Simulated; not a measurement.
Crystal: TiClO.

```
Ti Cl O
1.0
     3.38000    0.00000    0.00000
     0.00000    3.79000    0.00000
     0.00000    0.00000    8.03000
Ti Cl O
2 2 2
Direct
  0.50000 0.00000 0.87800
  0.00000 0.50000 0.12200
  0.00000 0.00000 0.68000
  0.50000 0.50000 0.32000
  0.00000 0.00000 0.06500
  0.50000 0.50000 0.93500
```

Base run:

```yaml
Program: an electronic-structure code
Functional: BLYP
Potentials_or_basis: built-in PAW
Cutoff: "420 eV (not typed: the program's choice for these potentials)"
k_mesh: 8 × 7 × 4
Occupations: fermi-dirac, width 0.05 eV
Spin: no spin polarisation
```

Its results: band gap on the k mesh none (metal or under the smearing width); pressure 5.8 GPa; largest force 1.604 eV/Å.

The run is repeated on the same cell with these changes: functional from BLYP to revPBE. What comes out?

Band gap on the k mesh none (metal or under the smearing width); pressure 4.6 GPa; largest force 1.616 eV/Å.

Caveats: the cell's inner coordinates are idealised or old, which leaves forces on the atoms; this functional lacks dispersion, which binds the layers, so the pressure and a relaxed spacing across them are unreliable; semilocal functionals often make such compounds metallic where correlation or magnetic order opens a gap, which also shifts bond lengths; the PAW data sets come from PBE, with cores solved anew for the run's functional, which leaves a small shift of forces and pressure.

Wall times with 6 atoms in the input: revPBE band structure, 28 s; BLYP band structure, 31 s. They ran on 2 threads of Intel Xeon at 2.5 GHz (Skylake/Cascade Lake). Launch command: `dft run input.yaml --threads 2 --pin off --max-ram 5632MiB --backend cpu --events-out ev --progress --plain --runs-dir out`. This isn't a like-for-like benchmark. The hosts were shared with other jobs. The program was a development build.
